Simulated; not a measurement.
# AgSbTe2: how the settings move a single-point run

Question: which choices in the input matter for AgSbTe2?

Method: reference: DFT, r2SCAN, plane waves, PAW.

3 further runs of the same task are left out: 3 that didn't finish.

**1. Starting point**

Symmetry: P4/mmm, No. 123, tetragonal system. The conventional cell has a = 4.257 Å, b = 4.257 Å, c = 6.241 Å, α = 90.00°, β = 90.00°, γ = 90.00°. Around Ag (site symmetry 4/mmm) lie 6 Te at 3.01 to 3.12 Å. Sb (site symmetry 4/mmm) is surrounded by 6 Te at 3.01 to 3.12 Å. Around Te (site symmetry 4/mmm) lie 4 Ag at 3.01 Å and 2 Sb at 3.12 Å. Around Te (site symmetry 4/mmm) lie 4 Sb at 3.01 Å and 2 Ag at 3.12 Å.

Structure file:

```xyz
4
Lattice="4.2569 0.0000 0.0000 0.0000 4.2569 0.0000 0.0000 0.0000 6.2413" Properties=species:S:1:pos:R:3 pbc="T T T"
Ag    2.1284    2.1284    0.0000
Sb    0.0000    0.0000    3.1207
Te    0.0000    0.0000    0.0000
Te    2.1284    2.1284    3.1207
```

**2. Baseline**

Input file input.yaml:

```yaml
crystal:
  lattice:
    - [4.256884375, 0.0, 0.0]
    - [0.0, 4.256884375, 0.0]
    - [0.0, 0.0, 6.2413436484]
  atoms:
    - { symbol: Ag, position: [0.5, 0.5, 0.0] }
    - { symbol: Sb, position: [0.0, 0.0, 0.5] }
    - { symbol: Te, position: [0.0, 0.0, 0.0] }
    - { symbol: Te, position: [0.5, 0.5, 0.5] }
kpoints:
  mp_grid: { grid: [4, 4, 4] }
hamiltonian:
  xc: r2scan
scf:
  occupations: { method: fermi_dirac, width: 0.02 }
  n_extra_bands: 5
output:
  forces: true
  stress: true
  eigenvalues: true
  write_density: true
  write_potential: true
  elf: true
  volumetric_format: npy
```

Launch:

```
dft run input.yaml --threads 4 --pin off --max-ram 3686MiB --backend cpu --events-out ev --progress --plain --runs-dir out
```

The log of the run, cut to the lines that bear on the results:

```text
Warning: RAYON_NUM_THREADS=4 ignored (pool sized by the plan → 4); use --threads N
scf.n_extra_bands = 5 over 33 filled bands (N_el = 66.0): the run solves 38 bands
[...]
Pseudopotentials: kind: paw
Pseudopotential: Ag, paw, valence charge 19, recommended cutoff 500 eV (meta_gga), Ag.paw
Pseudopotential: Sb, paw, valence charge 15, recommended cutoff 500 eV (meta_gga), Sb.paw
Pseudopotential: Te, paw, valence charge 16, recommended cutoff 500 eV (meta_gga), Te.paw
Functional definition: r2SCAN
[...]
Crystal: 4 atoms, lattice volume = 113.100 Å³
Basis set: ecut = 500 eV, 2863 PW (Γ), exchange–correlation on 128×128×192 points (64 copies of the dense FFT grid, shifted against one another)
Bands: 38, of which v1, the nominal top of the filled ones, is band 33 counted from 1 (32 counted from 0)
Symmetry: 16 space group operations
Space group: P4/mmm (ITA 123), of the structure as read, at distance tolerance 4.8e-5 Å
k-points: 18 of 64
[...]
SCF iter   1: F=—  HF=-28092.887461 eV  |F-HF|=—  |Δ(HF+E_count)|=         —  Δρ=6.42e-3  dr2=5.86e-2  dr2_τ=2.60e-3  ethr=1.77e-3  ⟨swp⟩=7.7  Hψ=2872  notcnv=0
[...]
SCF iter   7: F=-28092.896838 eV  HF=-28092.896838 eV  |F-HF|=1.15e-9  |Δ(HF+E_count)|=   1.23e-7  Δρ=3.42e-6  dr2=1.79e-8  dr2_τ=2.97e-10  ethr=1.52e-10  ⟨swp⟩=12.9  Hψ=4970  notcnv=0
[...]
SCF converged after 7 iterations
Free energy (F): -28092.896838 eV
[...]
E sigma→0 (E₀):  -28092.895056 eV
Entropy (-TS):   -0.003564 eV (-0.891 meV/atom)
Fermi energy:    10.076775 eV
[...]
--- Forces (eV/Å), atoms counted from 1 ---
  atom   1  Ag     0.00000000     0.00000000     0.00000000
  atom   2  Sb     0.00000000     0.00000000     0.00000000
  atom   3  Te     0.00000000     0.00000000     0.00000000
  atom   4  Te     0.00000000     0.00000000     0.00000000
[...]
--- Stress (GPa, compression-positive) ---
       -0.237122       0.000000       0.000000
        0.000000      -0.237122       0.000000
        0.000000       0.000000      -0.603769
  P = ⅓ Tr σ = -0.3593 GPa (-3.593 kbar)
--- Band table (eV; the first three rows and the last of 18) ---
[...]
```

Wall time 4.2 s (4 threads of Arm Neoverse V1, shared host); peak memory 0.67 GiB.

**3. Changed: mixing.ndim 2**

Edit input.yaml of step 2 so:

```diff
@@ -17,2 +17,4 @@
   n_extra_bands: 5
+  mixing: { ndim: 2 }
+  max_iter: 76
 output:
@@ -21,5 +23 @@
   eigenvalues: true
-  write_density: true
-  write_potential: true
-  elf: true
-  volumetric_format: npy
```

Launch:

```
dft run input.yaml --threads 4 --pin off --max-ram 3686MiB --backend cpu --events-out ev --progress --plain --runs-dir out
```

The log of the run, cut to the lines that bear on the results:

```text
Warning: RAYON_NUM_THREADS=4 ignored (pool sized by the plan → 4); use --threads N
scf.n_extra_bands = 5 over 33 filled bands (N_el = 66.0): the run solves 38 bands
[...]
[... 5 set-up lines as earlier in the session ...]
[...]
Crystal: 4 atoms, lattice volume = 113.100 Å³
Basis set: ecut = 500 eV, 2863 PW (Γ), exchange–correlation on 128×128×192 points (64 copies of the dense FFT grid, shifted against one another)
Bands: 38, of which v1, the nominal top of the filled ones, is band 33 counted from 1 (32 counted from 0)
[... 1 set-up line as earlier in the session ...]
[...]
SCF iter   1: F=—  HF=-28092.887461 eV  |F-HF|=—  |Δ(HF+E_count)|=         —  Δρ=6.42e-3  dr2=5.86e-2  dr2_τ=2.60e-3  ethr=1.77e-3  ⟨swp⟩=7.7  Hψ=2872  notcnv=0
[...]
SCF iter   8: F=-28092.896838 eV  HF=-28092.896838 eV  |F-HF|=4.80e-9  |Δ(HF+E_count)|=   3.41e-8  Δρ=3.79e-6  dr2=3.09e-8  dr2_τ=3.13e-10  ethr=1.52e-10  ⟨swp⟩=7.8  Hψ=2758  notcnv=0
[...]
SCF converged after 8 iterations
Free energy (F): -28092.896838 eV
[...]
E sigma→0 (E₀):  -28092.895056 eV
Entropy (-TS):   -0.003564 eV (-0.891 meV/atom)
Fermi energy:    10.076757 eV
[...]
--- Forces (eV/Å), atoms counted from 1 ---
  atom   1  Ag     0.00000000     0.00000000     0.00000000
  atom   2  Sb    -0.00000000     0.00000000     0.00000000
  atom   3  Te    -0.00000000     0.00000000     0.00000000
  atom   4  Te     0.00000000     0.00000000     0.00000000
[...]
--- Stress (GPa, compression-positive) ---
       -0.237020       0.000000       0.000000
        0.000000      -0.237020       0.000000
        0.000000       0.000000      -0.603796
  P = ⅓ Tr σ = -0.3593 GPa (-3.593 kbar)
--- Band table (eV; the first three rows and the last of 18) ---
[...]
```

It took 3.6 s on 4 threads of Arm Neoverse V1, shared host; peak memory 0.67 GiB.

Same state: the changed mixing leaves the energy within 0.5 meV/atom.

**4. Changed: mixing.beta 0.05**

Edit input.yaml of step 2 so:

```diff
@@ -17,2 +17,4 @@
   n_extra_bands: 5
+  mixing: { beta: 0.05 }
+  max_iter: 72
 output:
@@ -21,5 +23 @@
   eigenvalues: true
-  write_density: true
-  write_potential: true
-  elf: true
-  volumetric_format: npy
```

Launch:

```
dft run input.yaml --threads 4 --pin off --max-ram 3686MiB --backend cpu --events-out ev --progress --plain --runs-dir out
```

The log of the run, cut to the lines that bear on the results:

```text
Warning: RAYON_NUM_THREADS=4 ignored (pool sized by the plan → 4); use --threads N
scf.n_extra_bands = 5 over 33 filled bands (N_el = 66.0): the run solves 38 bands
[...]
[... 5 set-up lines as earlier in the session ...]
[...]
Crystal: 4 atoms, lattice volume = 113.100 Å³
Basis set: ecut = 500 eV, 2863 PW (Γ), exchange–correlation on 128×128×192 points (64 copies of the dense FFT grid, shifted against one another)
Bands: 38, of which v1, the nominal top of the filled ones, is band 33 counted from 1 (32 counted from 0)
[... 1 set-up line as earlier in the session ...]
[...]
SCF iter   1: F=—  HF=-28092.887461 eV  |F-HF|=—  |Δ(HF+E_count)|=         —  Δρ=6.42e-3  dr2=5.86e-2  dr2_τ=2.60e-3  ethr=1.77e-3  ⟨swp⟩=7.7  Hψ=2872  notcnv=0
[...]
SCF iter   9: F=-28092.896838 eV  HF=-28092.896838 eV  |F-HF|=4.33e-8  |Δ(HF+E_count)|=   1.46e-7  Δρ=4.59e-6  dr2=7.78e-8  dr2_τ=5.52e-10  ethr=1.52e-10  ⟨swp⟩=7.3  Hψ=3295  notcnv=0
[...]
SCF converged after 9 iterations
Free energy (F): -28092.896838 eV
[...]
E sigma→0 (E₀):  -28092.895056 eV
Entropy (-TS):   -0.003564 eV (-0.891 meV/atom)
Fermi energy:    10.076832 eV
[...]
--- Forces (eV/Å), atoms counted from 1 ---
  atom   1  Ag     0.00000000     0.00000000     0.00000000
  atom   2  Sb    -0.00000000     0.00000000     0.00000000
  atom   3  Te    -0.00000000     0.00000000     0.00000000
  atom   4  Te     0.00000000     0.00000000     0.00000000
[...]
--- Stress (GPa, compression-positive) ---
       -0.237560       0.000000       0.000000
        0.000000      -0.237560       0.000000
        0.000000       0.000000      -0.603604
  P = ⅓ Tr σ = -0.3596 GPa (-3.596 kbar)
--- Band table (eV; the first three rows and the last of 18) ---
[...]
```

Wall time 3.8 s (4 threads of Arm Neoverse V1, shared host); peak memory 0.68 GiB.

Same state: the changed mixing leaves the energy within 0.5 meV/atom.

**5. Changed: preconditioner none**

Edit input.yaml of step 2 so:

```diff
@@ -17,2 +17,3 @@
   n_extra_bands: 5
+  mixing: { preconditioner: none }
 output:
@@ -21,5 +22 @@
   eigenvalues: true
-  write_density: true
-  write_potential: true
-  elf: true
-  volumetric_format: npy
```

Launch:

```
dft run input.yaml --threads 4 --pin off --max-ram 3686MiB --backend cpu --events-out ev --progress --plain --runs-dir out
```

The log of the run, cut to the lines that bear on the results:

```text
Warning: RAYON_NUM_THREADS=4 ignored (pool sized by the plan → 4); use --threads N
scf.n_extra_bands = 5 over 33 filled bands (N_el = 66.0): the run solves 38 bands
[...]
[... 5 set-up lines as earlier in the session ...]
[...]
Crystal: 4 atoms, lattice volume = 113.100 Å³
Basis set: ecut = 500 eV, 2863 PW (Γ), exchange–correlation on 128×128×192 points (64 copies of the dense FFT grid, shifted against one another)
Bands: 38, of which v1, the nominal top of the filled ones, is band 33 counted from 1 (32 counted from 0)
[... 1 set-up line as earlier in the session ...]
[...]
SCF iter   1: F=—  HF=-28092.887461 eV  |F-HF|=—  |Δ(HF+E_count)|=         —  Δρ=6.42e-3  dr2=5.86e-2  dr2_τ=2.60e-3  ethr=1.77e-3  ⟨swp⟩=7.7  Hψ=2872  notcnv=0
[...]
SCF iter   9: F=-28092.896838 eV  HF=-28092.896838 eV  |F-HF|=2.62e-10  |Δ(HF+E_count)|=   9.54e-9  Δρ=1.30e-6  dr2=1.69e-9  dr2_τ=2.23e-10  ethr=1.52e-10  ⟨swp⟩=7.4  Hψ=3123  notcnv=0
[...]
SCF converged after 9 iterations
Free energy (F): -28092.896838 eV
[...]
E sigma→0 (E₀):  -28092.895056 eV
Entropy (-TS):   -0.003564 eV (-0.891 meV/atom)
Fermi energy:    10.076777 eV
[...]
--- Forces (eV/Å), atoms counted from 1 ---
  atom   1  Ag     0.00000000    -0.00000000     0.00000000
  atom   2  Sb     0.00000000    -0.00000000     0.00000000
  atom   3  Te    -0.00000000     0.00000000     0.00000000
  atom   4  Te     0.00000000     0.00000000     0.00000000
[...]
--- Stress (GPa, compression-positive) ---
       -0.237239       0.000000       0.000000
        0.000000      -0.237239       0.000000
        0.000000       0.000000      -0.603658
  P = ⅓ Tr σ = -0.3594 GPa (-3.594 kbar)
--- Band table (eV; the first three rows and the last of 18) ---
[...]
```

It took 3.8 s on 4 threads of Arm Neoverse V1, shared host; peak memory 0.68 GiB.

The changed mixing doesn't alter the result here (within 0.5 meV/atom).

**6. Changed: xc_grid 3**

Edit input.yaml of step 2 so:

```diff
@@ -21,5 +21,3 @@
   eigenvalues: true
-  write_density: true
-  write_potential: true
-  elf: true
-  volumetric_format: npy
+basis:
+  xc_grid: 3
```

Launch:

```
dft run input.yaml --threads 4 --pin off --max-ram 3686MiB --backend cpu --events-out ev --progress --plain --runs-dir out
```

The log of the run, cut to the lines that bear on the results:

```text
Warning: RAYON_NUM_THREADS=4 ignored (pool sized by the plan → 4); use --threads N
scf.n_extra_bands = 5 over 33 filled bands (N_el = 66.0): the run solves 38 bands
[...]
[... 5 set-up lines as earlier in the session ...]
[...]
Crystal: 4 atoms, lattice volume = 113.100 Å³
Basis set: ecut = 500 eV, 2863 PW (Γ), exchange–correlation on 96×96×144 points (27 copies of the dense FFT grid, shifted against one another)
Bands: 38, of which v1, the nominal top of the filled ones, is band 33 counted from 1 (32 counted from 0)
[... 1 set-up line as earlier in the session ...]
[...]
SCF iter   1: F=—  HF=-28092.887460 eV  |F-HF|=—  |Δ(HF+E_count)|=         —  Δρ=6.42e-3  dr2=5.86e-2  dr2_τ=2.60e-3  ethr=1.77e-3  ⟨swp⟩=7.7  Hψ=2872  notcnv=0
[...]
SCF iter   7: F=-28092.896837 eV  HF=-28092.896837 eV  |F-HF|=1.14e-9  |Δ(HF+E_count)|=   1.23e-7  Δρ=3.42e-6  dr2=1.79e-8  dr2_τ=2.98e-10  ethr=1.52e-10  ⟨swp⟩=8.8  Hψ=3016  notcnv=0
[...]
SCF converged after 7 iterations
Free energy (F): -28092.896837 eV
[...]
E sigma→0 (E₀):  -28092.895055 eV
Entropy (-TS):   -0.003564 eV (-0.891 meV/atom)
Fermi energy:    10.076775 eV
[...]
--- Forces (eV/Å), atoms counted from 1 ---
  atom   1  Ag     0.00000000     0.00000000     0.00000000
  atom   2  Sb    -0.00000000     0.00000000     0.00000000
  atom   3  Te    -0.00000000    -0.00000000     0.00000000
  atom   4  Te     0.00000000    -0.00000000     0.00000000
[...]
--- Stress (GPa, compression-positive) ---
       -0.237123       0.000000       0.000000
        0.000000      -0.237123       0.000000
        0.000000       0.000000      -0.603770
  P = ⅓ Tr σ = -0.3593 GPa (-3.593 kbar)
--- Band table (eV; the first three rows and the last of 18) ---
[...]
```

It took 3.2 s on 4 threads of Arm Neoverse V1, shared host; peak memory 0.6 GiB.

Changing the numerical grids hardly moves the energy: 0.0 meV/atom.

**7. Changed: occupations.method methfessel_paxton, occupations.width 0.001**

Edit input.yaml of step 2 so:

```diff
@@ -15,3 +15,3 @@
 scf:
-  occupations: { method: fermi_dirac, width: 0.02 }
+  occupations: { method: methfessel_paxton, width: 0.001 }
   n_extra_bands: 5
@@ -21,5 +21 @@
   eigenvalues: true
-  write_density: true
-  write_potential: true
-  elf: true
-  volumetric_format: npy
```

Launch:

```
dft run input.yaml --threads 4 --pin off --max-ram 3686MiB --backend cpu --events-out ev --progress --plain --runs-dir out
```

The log of the run, cut to the lines that bear on the results:

```text
Warning: RAYON_NUM_THREADS=4 ignored (pool sized by the plan → 4); use --threads N
scf.n_extra_bands = 5 over 33 filled bands (N_el = 66.0): the run solves 38 bands
[...]
[... 5 set-up lines as earlier in the session ...]
[...]
Crystal: 4 atoms, lattice volume = 113.100 Å³
Basis set: ecut = 500 eV, 2863 PW (Γ), exchange–correlation on 128×128×192 points (64 copies of the dense FFT grid, shifted against one another)
Bands: 38, of which v1, the nominal top of the filled ones, is band 33 counted from 1 (32 counted from 0)
[... 1 set-up line as earlier in the session ...]
[...]
Free energy (F): -28092.894674 eV
[...]
E sigma→0 (E₀):  -28092.894672 eV
Entropy (-TS):   -0.000008 eV (-0.002 meV/atom)
Fermi energy:    10.082195 eV
Step filling:    the computed levels leave a gap of 0.0011 eV = 1.1 smearing widths at the electron count; against every level under it full and every level over it empty, smearing changes F+E_penalty+E_count by +2.77e-3 meV and its σ→0 estimate by +4.67e-3 meV
[...]
--- Forces (eV/Å), atoms counted from 1 ---
  atom   1  Ag     0.00000000    -0.00000000     0.00000000
  atom   2  Sb    -0.00000000    -0.00000000     0.00000000
  atom   3  Te    -0.00000000    -0.00000000     0.00000000
  atom   4  Te     0.00000000    -0.00000000     0.00000000
[...]
--- Stress (GPa, compression-positive) ---
       -0.236913       0.000000       0.000000
        0.000000      -0.236913       0.000000
        0.000000       0.000000      -0.567385
  P = ⅓ Tr σ = -0.3471 GPa (-3.471 kbar)
--- Band table (eV; the first three rows and the last of 18) ---
[...]
```

Wall time 8.5 s (4 threads of Arm Neoverse V1, shared host); peak memory 0.68 GiB.

Changing the smearing hardly moves the energy: +0.1 meV/atom.

**8. Changing settings: occupations.method gaussian, occupations.width 0.001**

Edit input.yaml of step 2 so:

```diff
@@ -15,3 +15,3 @@
 scf:
-  occupations: { method: fermi_dirac, width: 0.02 }
+  occupations: { method: gaussian, width: 0.001 }
   n_extra_bands: 5
@@ -21,5 +21 @@
   eigenvalues: true
-  write_density: true
-  write_potential: true
-  elf: true
-  volumetric_format: npy
```

Launch:

```
dft run input.yaml --threads 4 --pin off --max-ram 3686MiB --backend cpu --events-out ev --progress --plain --runs-dir out
```

The log of the run, cut to the lines that bear on the results:

```text
Warning: RAYON_NUM_THREADS=4 ignored (pool sized by the plan → 4); use --threads N
scf.n_extra_bands = 5 over 33 filled bands (N_el = 66.0): the run solves 38 bands
[...]
[... 5 set-up lines as earlier in the session ...]
[...]
Crystal: 4 atoms, lattice volume = 113.100 Å³
Basis set: ecut = 500 eV, 2863 PW (Γ), exchange–correlation on 128×128×192 points (64 copies of the dense FFT grid, shifted against one another)
Bands: 38, of which v1, the nominal top of the filled ones, is band 33 counted from 1 (32 counted from 0)
[... 1 set-up line as earlier in the session ...]
[...]
SCF iter   1: F=—  HF=-28092.885385 eV  |F-HF|=—  |Δ(HF+E_count)|=         —  Δρ=6.51e-3  dr2=6.31e-2  dr2_τ=2.60e-3  ethr=1.77e-3  ⟨swp⟩=7.8  Hψ=2890  notcnv=0
[...]
SCF iter  16: F=-28092.894690 eV  HF=-28092.894690 eV  |F-HF|=8.51e-9  |Δ(HF+E_count)|=  7.71e-10  Δρ=1.36e-6  dr2=9.79e-9  dr2_τ=1.84e-11  ethr=1.21e-10  ⟨swp⟩=3.2  Hψ=1619  notcnv=0
[...]
SCF converged after 16 iterations
Free energy (F): -28092.894690 eV
[...]
E sigma→0 (E₀):  -28092.894678 eV
Entropy (-TS):   -0.000024 eV (-0.006 meV/atom)
Fermi energy:    10.082122 eV
[...]
--- Forces (eV/Å), atoms counted from 1 ---
  atom   1  Ag     0.00000000    -0.00000000     0.00000000
  atom   2  Sb     0.00000000     0.00000000     0.00000000
  atom   3  Te    -0.00000000     0.00000000     0.00000000
  atom   4  Te     0.00000000     0.00000000     0.00000000
[...]
--- Stress (GPa, compression-positive) ---
       -0.237848       0.000000       0.000000
        0.000000      -0.237848       0.000000
        0.000000       0.000000      -0.566797
  P = ⅓ Tr σ = -0.3475 GPa (-3.475 kbar)
--- Band table (eV; the first three rows and the last of 18) ---
[...]
```

Run time: 6.1 s. Hardware: 4 threads of Arm Neoverse V1, shared host; peak memory 0.67 GiB.

Changing the smearing leaves the energy as it was (+0.1 meV/atom).

**9. Comparison**

| run | ending | energy change | pressure (GPa) | gap (eV) | force (eV/Å) | cycles | time |
| --- | --- | --- | --- | --- | --- | --- | --- |
| reference | converged | 0 | -0.4 | 0.00 | 0.00 | 7 | 4.2 s |
| 1: mixing.ndim 2 | converged | 0.0 meV/atom | -0.4 | 0.00 | 0.00 | 8 | 3.6 s |
| 2: mixing.beta 0.05 | converged | 0.0 meV/atom | -0.4 | 0.00 | 0.00 | 9 | 3.8 s |
| 3: preconditioner none | converged | 0.0 meV/atom | -0.4 | 0.00 | 0.00 | 9 | 3.8 s |
| 4: xc_grid 3 | converged | 0.0 meV/atom | -0.4 | 0.00 | 0.00 | 7 | 3.2 s |
| 5: occupations.method methfessel_paxton, occupations.width 0.001 | converged | +0.1 meV/atom (σ→0) | -0.3 | 0.00 | 0.00 | 27 | 8.5 s |
| 6: occupations.method gaussian, occupations.width 0.001 | converged | +0.1 meV/atom (σ→0) | -0.3 | 0.00 | 0.00 | 16 | 6.1 s |

Times don't compare one to one where runs were asked for different outputs or read a saved state (see the inputs); cycles may leave out searches for a lower state.

Residual by cycle in the longest SCF loop of each run; runs are numbered as in the table. The quantity is the density residual dr2, in eV.

| cycle | reference | run 1 | run 2 | run 3 | run 4 | run 5 | run 6 |
| --- | --- | --- | --- | --- | --- | --- | --- |
| 1 | 0.0586 | 0.0586 | 0.0586 | 0.0586 | 0.0586 | 0.0631 | 0.0631 |
| 3 | 0.00159 | 0.00159 | 0.00671 | 0.0525 | 0.00159 | 0.0288 | 0.0269 |
| 6 | 1.4e-7 | 1.2e-6 | 1.7e-4 | 2.5e-5 | 1.4e-7 | 0.00587 | 0.00711 |
| 8 | - | 3.1e-8 | 1.4e-6 | 3.4e-7 | - | 0.00844 | 0.0109 |
| 10 | - | - | - | - | - | 0.0111 | 4.3e-4 |
| 13 | - | - | - | - | - | 0.00116 | 1.0e-6 |
| 15 | - | - | - | - | - | 0.00794 | 1.3e-7 |
| 18 | - | - | - | - | - | 0.00186 | - |
| 20 | - | - | - | - | - | 8.5e-6 | - |
| 22 | - | - | - | - | - | 1.2e-5 | - |
| 25 | - | - | - | - | - | 2.5e-7 | - |
| 27 | - | - | - | - | - | 7.5e-8 | - |

What this shows: Of the variants the dearest is «occupations.method methfessel_paxton, occupations.width 0.001» (8.5 s), the cheapest «xc_grid 3» (3.2 s), on a shared host.
